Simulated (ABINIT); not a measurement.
# CuO (Tenorite) (Cc) in ABINIT: a series of runs

Aim: see how the results for CuO (Tenorite) move with the level of theory and the settings. Levels: PBEsol, LDA. Tasks: single point.

Everything below comes from runs of ABINIT 10.8.3 (patched build). Logs are shortened: lines on timing, memory, paths and dates and some standing lists are left out, and cuts for length are marked. The log counts tension as positive stress, the text compression.

### 1 The crystal as given

Symmetry: Cc, No. 9, monoclinic system. The conventional cell has a = 4.689 Å, b = 3.427 Å, c = 5.132 Å, α = 90.00°, β = 99.65°, γ = 90.00°. Cu (site symmetry 1) is surrounded by 4 O at 1.91 to 2.02 Å. Around O (site symmetry 1) lie 4 Cu at 1.91 to 2.02 Å.

### 2 Single point, PBEsol

run.abi

```
# Pseudopotentials
pp_dirpath "./"
pseudos "Cu.upf, O.upf"

# Structure
acell 3*1.0
rprim
     4.4307463581    -3.2378567419     0.0000000000
     4.4307463581     3.2378567419     0.0000000000
    -1.6262120467     0.0000000000     9.5609491272
ntypat 2
znucl 29 8
natom 4
typat 1 1 2 2
xred
     0.4968000000     0.0032000000     0.5000000000
     0.0032000000     0.4968000000     0.0000000000
     0.4056000000     0.5714000000     0.7537000000
     0.5714000000     0.4056000000     0.2537000000
chkprim 0
chksymtnons 0
tolsym 1.0e-6

# Plane-wave basis
ecut 42.0

# k points
kptopt 1
ngkpt 8 8 4
nshiftk 1
shiftk 0.0 0.0 0.0

# Exchange and correlation
ixc -116133

# Bands and occupations
nband 30
occopt 3
tsmear 0.00183747

# SCF cycle
nstep 100
tolvrs 1.0e-10

# Output
iomode 3
prtwf 0
prtden 0
prteig 0
prtebands 0
enunit 1
```

Potentials or basis: PseudoDojo NC SR PBEsol v0.4.1 standard.

The run is started by

```
mpirun --bind-to none -np 4 abinit run.abi > log 2>&1
```

run.abo:

```text
.Version 10.8.3 of ABINIT
 Symmetries : space group Cc (#  9); Bravais mC (1-face-center monocl.)
================================================================================
 Values of the parameters that define the memory need of the present run
     intxc =       0    ionmov =       0      iscf =       7    lmnmax =       6
     lnmax =       6     mgfft =      60  mpssoang =       3    mqgrid =    3001
     natom =       4  nloc_mem =       1    nspden =       1   nspinor =       1
    nsppol =       1      nsym =       2    n1xccc =    2501    ntypat =       2
    occopt =       3   xclevel =       2
       mpw =        3591          nfft =       77760          nkpt =          78
================================================================================
================================================================================

--------------------------------------------------------------------------------
------------- Echo of variables that govern the present computation ------------
--------------------------------------------------------------------------------
 -outvars: echo values of preprocessed input variables --------
            acell      1.0000000000E+00  1.0000000000E+00  1.0000000000E+00 Bohr
              amu      6.35460000E+01  1.59994000E+01
          chkprim           0
      chksymtnons           0
             ecut      4.20000000E+01 Hartree
           enunit           1
                       outvar_i_n : Printing only first  50 k-points.
              ixc     -116133
                       outvar_i_n : Printing only first  50 k-points.
         kptrlatt        8    0    0      0    8    0      0    0    4
          kptrlen      3.87930538E+01
            natom           4
            nband          30
            ngfft          36      36      60
             nkpt          78
            nstep         100
             nsym           2
           ntypat           2
                       prtocc : prtvol=0, do not print more k-points.
           occopt           3
           prtden           0
        prtebands           0
           prteig           0
            prtwf           0
            rprim      4.4307463581E+00 -3.2378567419E+00  0.0000000000E+00
                       4.4307463581E+00  3.2378567419E+00  0.0000000000E+00
                      -1.6262120467E+00  0.0000000000E+00  9.5609491272E+00
          spgroup           9
           tolsym      1.00000000E-06
           tolvrs      1.00000000E-10
           tsmear      1.83747000E-03 Hartree
            typat      1  1  2  2
                       outvars : Printing only first  50 k-points.
           xangst      7.4204782189E-01 -8.4573423942E-01  2.5297181946E+00
                       1.1723249992E+00  8.4573423942E-01  0.0000000000E+00
                       1.6421232314E+00  2.8408171980E-01  3.8132972066E+00
                       2.0724004087E+00 -2.8408171980E-01  1.2835790120E+00
            xcart      1.4022671557E+00 -1.5982060878E+00  4.7804745636E+00
                       2.2153731790E+00  1.5982060878E+00  0.0000000000E+00
                       3.1031631723E+00  5.3683664781E-01  7.2060873572E+00
                       3.9162691956E+00 -5.3683664781E-01  2.4256127936E+00
             xred      4.9680000000E-01  3.2000000000E-03  5.0000000000E-01
                       3.2000000000E-03  4.9680000000E-01  0.0000000000E+00
                       4.0560000000E-01  5.7140000000E-01  7.5370000000E-01
                       5.7140000000E-01  4.0560000000E-01  2.5370000000E-01
            znucl       29.00000    8.00000

================================================================================

 chkinp: Checking input parameters for consistency.

================================================================================
== DATASET  1 ==================================================================

--- !DatasetInfo
iteration_state: {dtset: 1, }
dimensions: {natom: 4, nkpt: 78, mband: 30, nsppol: 1, nspinor: 1, nspden: 1, mpw: 3591, }
cutoff_energies: {ecut:  42.0, pawecutdg:  -1.0, }
electrons: {nelect:   5.00000000E+01, charge:   0.00000000E+00, occopt:   3.00000000E+00, tsmear:   1.83747000E-03, }
meta: {optdriver: 0, ionmov: 0, optcell: 0, iscf: 7, paral_kgb: 0, }
...

 Real(R)+Recip(G) space primitive vectors, cartesian coordinates (Bohr,Bohr^-1):
 R(1)=  4.4307464 -3.2378567  0.0000000  G(1)=  0.1128478 -0.1544231  0.0191942
 R(2)=  4.4307464  3.2378567  0.0000000  G(2)=  0.1128478  0.1544231  0.0191942
 R(3)= -1.6262120  0.0000000  9.5609491  G(3)=  0.0000000  0.0000000  0.1045921
 Unit cell volume ucvol=  2.7432508E+02 bohr^3
 Angles (23,13,12)=  9.77808191E+01  9.77808191E+01  7.23164321E+01 degrees

 getcut: wavevector=  0.0000  0.0000  0.0000  ngfft=  36  36  60
[... 49 lines left out ...]
- [  4.4307464,   3.2378567,   0.0000000, ]
- [ -1.6262120,   0.0000000,   9.5609491, ]
lattice_lengths: [   5.48773,    5.48773,    9.69826, ]
lattice_angles: [ 97.781,  97.781,  72.316, ] # degrees, (23, 13, 12)
lattice_volume:   2.7432508E+02
convergence: {deltae:  6.821E-13, res2:  5.293E-11, residm:  2.924E-05, diffor: null, }
etotal    :  -4.11804807E+02
entropy   :   0.00000000E+00
fermie    :   2.52211176E-01
cartesian_stress_tensor: # hartree/bohr^3
- [  1.57246322E-04,   0.00000000E+00,   3.15161177E-05, ]
- [  0.00000000E+00,   5.55401801E-05,   0.00000000E+00, ]
- [  3.15161177E-05,   0.00000000E+00,   1.97625403E-04, ]
pressure_GPa:  -4.0249E+00
xred      :
- [  4.9680E-01,   3.2000E-03,   5.0000E-01, Cu]
- [  3.2000E-03,   4.9680E-01,   0.0000E+00, Cu]
- [  4.0560E-01,   5.7140E-01,   7.5370E-01,  O]
- [  5.7140E-01,   4.0560E-01,   2.5370E-01,  O]
cartesian_forces: # hartree/bohr
- [ -1.15916575E-02,  -6.27326738E-03,   4.43352412E-03, ]
- [ -1.15916575E-02,   6.27326738E-03,   4.43352412E-03, ]
- [  1.15916575E-02,  -8.42676416E-03,  -4.43352412E-03, ]
- [  1.15916575E-02,   8.42676416E-03,  -4.43352412E-03, ]
force_length_stats: {min:   1.39059895E-02, max:   1.50011004E-02, mean:   1.44535450E-02, }
...

 Integrated electronic density in atomic spheres:
 ------------------------------------------------
 Atom  Sphere_radius  Integrated_density
    1        2.00000         17.29480706
    2        2.00000         17.29480706
    3        2.00000          6.17942770
    4        2.00000          6.17942770
================================================================================

 ----iterations are completed or convergence reached----

 Mean square residual over all n,k,spin=   37.575E-09; max=  29.243E-06
 reduced coordinates (array xred) for    4 atoms
       0.496800000000      0.003200000000      0.500000000000
       0.003200000000      0.496800000000      0.000000000000
       0.405600000000      0.571400000000      0.753700000000
       0.571400000000      0.405600000000      0.253700000000
 rms dE/dt=  5.8261E-02; max dE/dt=  7.1675E-02; dE/dt below (all hartree)
    1       0.031051516162      0.071675398311     -0.061197811117
    2       0.071675398311      0.031051516162     -0.061197811117
    3      -0.078640586690     -0.024071276406      0.061280572298
    4      -0.024071276406     -0.078640586690      0.061280572298

 cartesian coordinates (angstrom) at end:
    1      0.74204782189079    -0.84573423941742     2.52971819464239
    2      1.17232499920367     0.84573423941742     0.00000000000000
    3      1.64212323136254     0.28408171980431     3.81329720660394
    4      2.07240040867542    -0.28408171980431     1.28357901196155

 cartesian forces (hartree/bohr) at end:
    1     -0.01159165753154    -0.00627326737839     0.00443352412238
    2     -0.01159165753154     0.00627326737839     0.00443352412238
    3      0.01159165753154    -0.00842676415826    -0.00443352412238
    4      0.01159165753154     0.00842676415826    -0.00443352412238
 frms,max,avg= 8.3507441E-03 1.1591658E-02  -8.493E-07  0.000E+00 -4.473E-06 h/b

 cartesian forces (eV/Angstrom) at end:
    1     -0.59606699615339    -0.32258437864720     0.22798097673367
    2     -0.59606699615339     0.32258437864720     0.22798097673367
    3      0.59606699615339    -0.43332163544715    -0.22798097673367
    4      0.59606699615339     0.43332163544715    -0.22798097673367
 frms,max,avg= 4.2941253E-01 5.9606700E-01  -4.367E-05  0.000E+00 -2.300E-04 e/A
 length scales=  1.000000000000  1.000000000000  1.000000000000 bohr
              =  0.529177210544  0.529177210544  0.529177210544 angstroms
 Fermi (or HOMO) energy (eV) =   6.86302   Average Vxc (eV)= -12.58936
 Eigenvalues (   eV  ) for nkpt=  78  k points:
 kpt#   1, nband= 30, wtk=  0.00391, kpt=  0.0000  0.0000  0.0000 (reduced coord)
-105.36727 -105.36658  -63.09213  -63.09206  -63.05665  -63.04773  -62.63712  -62.63666
 -13.02167  -11.66486   -1.40311    1.24727    1.62477    3.49225    3.54323    3.60595
   3.86748    4.11694    4.17290    4.41033    4.61001    4.73810    4.81446    5.29988
   7.07779    7.77030    8.47185   12.71286   14.87796   20.01773
 prteigrs : prtvol=0 or 1, do not print more k-points.

--- !EnergyTerms
iteration_state     : {dtset: 1, }
comment             : Components of total free energy in Hartree
kinetic             :  1.95996248919542E+02
hartree             :  1.35302330843081E+02
xc                  : -5.43571696497916E+01
Ewald energy        : -2.48309193655963E+02
psp_core            :  1.01572899256507E+01
local_psp           : -3.78502604338669E+02
non_local_psp       : -7.20910603410403E+01
internal            : -4.11804158297190E+02
'-kT*entropy'       : -6.48853866750148E-04
total_energy        : -4.11804807151057E+02
total_energy_eV     : -1.12057796653391E+04
band_energy         : -4.11207775445108E+01
...

 Cartesian components of stress tensor (hartree/bohr^3)
  sigma(1 1)=  1.57246322E-04  sigma(3 2)=  0.00000000E+00
  sigma(2 2)=  5.55401801E-05  sigma(3 1)=  3.15161177E-05
  sigma(3 3)=  1.97625403E-04  sigma(2 1)=  0.00000000E+00

-Cartesian components of stress tensor (GPa)         [Pressure= -4.0249E+00 GPa]
- sigma(1 1)=  4.62634651E+00  sigma(3 2)=  0.00000000E+00
- sigma(2 2)=  1.63404851E+00  sigma(3 1)=  9.27236194E-01
- sigma(3 3)=  5.81434010E+00  sigma(2 1)=  0.00000000E+00

== END DATASET(S) ==============================================================
================================================================================

 -outvars: echo values of variables after computation  --------
            acell      1.0000000000E+00  1.0000000000E+00  1.0000000000E+00 Bohr
           etotal     -4.1180480715E+02
            fcart     -1.1591657532E-02 -6.2732673784E-03  4.4335241224E-03
                      -1.1591657532E-02  6.2732673784E-03  4.4335241224E-03
                       1.1591657532E-02 -8.4267641583E-03 -4.4335241224E-03
                       1.1591657532E-02  8.4267641583E-03 -4.4335241224E-03
            rprim      4.4307463581E+00 -3.2378567419E+00  0.0000000000E+00
                       4.4307463581E+00  3.2378567419E+00  0.0000000000E+00
                      -1.6262120467E+00  0.0000000000E+00  9.5609491272E+00
           strten      1.5724632177E-04  5.5540180058E-05  1.9762540318E-04
                       0.0000000000E+00  3.1516117657E-05  0.0000000000E+00
           xangst      7.4204782189E-01 -8.4573423942E-01  2.5297181946E+00
                       1.1723249992E+00  8.4573423942E-01  0.0000000000E+00
                       1.6421232314E+00  2.8408171980E-01  3.8132972066E+00
                       2.0724004087E+00 -2.8408171980E-01  1.2835790120E+00
             xred      4.9680000000E-01  3.2000000000E-03  5.0000000000E-01
                       3.2000000000E-03  4.9680000000E-01  0.0000000000E+00
                       4.0560000000E-01  5.7140000000E-01  7.5370000000E-01
                       5.7140000000E-01  4.0560000000E-01  2.5370000000E-01
 Calculation completed.
```

Run time: 92 s. Hardware: 4 MPI ranks of Arm Neoverse V1, shared host; peak memory 0.44 GiB.

Results:

```yaml
Free_energy: -11205.7797 eV
Pressure: -4.0 GPa
Largest_force: 0.771 eV/Å
Band_gap_on_the_k_mesh: none (metal or under the smearing width)
Valence_electrons_inside_the_program's_atomic_spheres: Cu 17.29; O 6.18
```

Forces in eV/Å, atoms in the order of the input:
```
Cu  -0.596 -0.323  0.228
Cu  -0.596  0.323  0.228
O    0.596 -0.433 -0.228
O    0.596  0.433 -0.228
```

Stress tensor (GPa, compression positive):
```
-4.63  0.00 -0.93
 0.00 -1.63  0.00
-0.93  0.00 -5.81
```

Levels at points of the mesh, in eV from the Fermi level:
```
           k point  band 21  band 22  band 23  band 24  band 25  band 26  band 27  band 28  band 29  band 30
(0.00, 0.00, 0.00)    -2.25    -2.12    -2.05    -1.56     0.21     0.91     1.61     5.85     8.01    13.15
(0.50, 0.00, 0.00)    -1.96    -1.51    -1.44    -1.31    -0.05     0.27     4.72     6.13     6.82    10.93
(0.50, 0.50, 0.00)    -2.04    -2.03    -1.66    -1.12    -0.59     1.05     3.19     6.87     8.40     9.83
(0.00, 0.00, 0.50)    -2.16    -2.16    -1.42    -1.42     0.23     0.23     3.81     3.81    11.50    11.50
(0.50, 0.00, 0.50)    -2.11    -2.05    -1.65    -1.51    -0.08     0.73     4.97     6.38     7.90     8.38
(0.50, 0.50, 0.50)    -1.58    -1.58    -1.21    -1.21    -0.43    -0.43     5.07     5.07     8.84     8.84
```

Caveat: the run has no spin polarisation; semilocal functionals often make such compounds metallic where correlation or magnetic order opens a gap, which also shifts bond lengths.

### 3 Single point, LDA

run.abi

```
pp_dirpath "./"
pseudos "Cu.upf, O.upf"

acell 2.903984019 2.903984019 5.1321 Angstrom
rprim
     0.8073908068    -0.5900170210     0.0000000000
     0.8073908068     0.5900170210     0.0000000000
    -0.1676807457     0.0000000000     0.9858413501
ntypat 2
znucl 29 8
natom 4
typat 1 1 2 2
xred
     0.4968000000     0.0032000000     0.5000000000
     0.0032000000     0.4968000000     0.0000000000
     0.4056000000     0.5714000000     0.7537000000
     0.5714000000     0.4056000000     0.2537000000
chkprim 0
chksymtnons 0
tolsym 1.0e-6

ecut 1251.723767 eV

kptopt 1
ngkpt 8 8 4
nshiftk 1
shiftk 0.0 0.0 0.0

ixc 7

nband 30
occopt 3
tsmear 0.05 eV

nstep 100
tolvrs 1.0e-10

iomode 3
prtwf 0
prtden 0
prteig 0
prtebands 0
enunit 1
```

Potentials or basis: PseudoDojo NC SR LDA v0.4.1 standard.

The run is started by

```
mpirun --bind-to none -np 4 abinit run.abi > log 2>&1
```

run.abo:

```text
.Version 10.8.3 of ABINIT
 Symmetries : space group Cc (#  9); Bravais mC (1-face-center monocl.)
================================================================================
 Values of the parameters that define the memory need of the present run
     intxc =       0    ionmov =       0      iscf =       7    lmnmax =       6
     lnmax =       6     mgfft =      60  mpssoang =       3    mqgrid =    3001
     natom =       4  nloc_mem =       1    nspden =       1   nspinor =       1
    nsppol =       1      nsym =       2    n1xccc =    2501    ntypat =       2
    occopt =       3   xclevel =       1
       mpw =        4107          nfft =       77760          nkpt =          78
================================================================================
================================================================================

--------------------------------------------------------------------------------
------------- Echo of variables that govern the present computation ------------
[... 235 lines left out ...]
 -outvars: echo values of variables after computation  --------
            acell      5.4877344699E+00  5.4877344699E+00  9.6982634508E+00 Bohr
           etotal     -4.1185952228E+02
            fcart     -1.1027480827E-02 -5.7529256108E-03  4.1338075391E-03
                      -1.1027480827E-02  5.7529256108E-03  4.1338075391E-03
                       1.1027480827E-02 -1.0466744403E-02 -4.1338075391E-03
                       1.1027480827E-02  1.0466744403E-02 -4.1338075391E-03
            rprim      8.0739080680E-01 -5.9001702100E-01  0.0000000000E+00
                       8.0739080680E-01  5.9001702100E-01  0.0000000000E+00
                      -1.6768074570E-01  0.0000000000E+00  9.8584135010E-01
           strten      3.6311071013E-04  1.9968172409E-04  4.2189753325E-04
                       0.0000000000E+00  4.6900628598E-06  0.0000000000E+00
           xangst      7.4204782251E-01 -8.4573423996E-01  2.5297181964E+00
                       1.1723250000E+00  8.4573423996E-01  0.0000000000E+00
                       1.6421232327E+00  2.8408171999E-01  3.8132972093E+00
                       2.0724004102E+00 -2.8408171999E-01  1.2835790129E+00
             xred      4.9680000000E-01  3.2000000000E-03  5.0000000000E-01
                       3.2000000000E-03  4.9680000000E-01  0.0000000000E+00
                       4.0560000000E-01  5.7140000000E-01  7.5370000000E-01
                       5.7140000000E-01  4.0560000000E-01  2.5370000000E-01
 Calculation completed.
```

It took 4.1 min on 4 MPI ranks of Intel Xeon at 2.50GHz (Skylake/Cascade Lake), shared host; peak memory 0.4 GiB.

What came out:

```
Free energy                                           : -11207.2685 eV
Pressure                                              : -9.7 GPa
Largest force                                         : 0.810 eV/Å
Band gap on the k mesh                                : none (metal or under the smearing width)
Valence electrons inside the program's atomic spheres : Cu 17.30; O 6.17
```

Forces on the atoms (eV/Å):
```
Cu  -0.567 -0.296  0.213
Cu  -0.567  0.296  0.213
O    0.567 -0.538 -0.213
O    0.567  0.538 -0.213
```

Stress tensor (GPa, compression positive):
```
-10.68   0.00  -0.14
  0.00  -5.87   0.00
 -0.14   0.00 -12.41
```

Caveat: the run has no spin polarisation; semilocal functionals often make such compounds metallic where correlation or magnetic order opens a gap, which also shifts bond lengths. With open d or f shells a metallic result of LDA can be an artefact of self-interaction; +U or a hybrid may open a gap.
